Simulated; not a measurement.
CdAg under pressure

Level of theory: DFT r2SCAN, scalar-relativistic, plane waves, PAW. (500 eV cutoff, 12×12×12 k-mesh, Gaussian smearing of 0.10 eV, no spin polarisation)

Starting point, cell and atoms relaxed:

```yaml
crystal:
  lattice:
    - [3.34644, 0.00000, 0.00000]
    - [0.00000, 3.34644, 0.00000]
    - [0.00000, 0.00000, 3.34644]
  atoms:
    - { symbol: Cd, position: [0.50000, 0.50000, 0.50000] }
    - { symbol: Ag, position: [0.00000, 0.00000, 0.00000] }
```

Cell and atoms are relaxed at each pressure within the symmetry of the start, at zero temperature, so transitions that lower the symmetry aren't seen. The k-mesh given is that at zero pressure and may differ at others. a, b and c are the lengths of the cell vectors above.

Pressures computed: -1, 1, 4, 12, 25, 50, 90 GPa.

Question: At which pressure does the cell have a = 3.155, b = 3.155 and c = 3.155 Å?

Answer: About 25 GPa, where V/V0 = 0.838.

Timing: 8 of the runs behind this (inputs of 2 atoms) needed 35 to 55 s of wall time each (median 43 s), on one thread of Arm Neoverse V1 or Arm Neoverse V2. Among them: r2SCAN cell relaxation, 35 s. The hosts were shared with other jobs. The program was a development build.
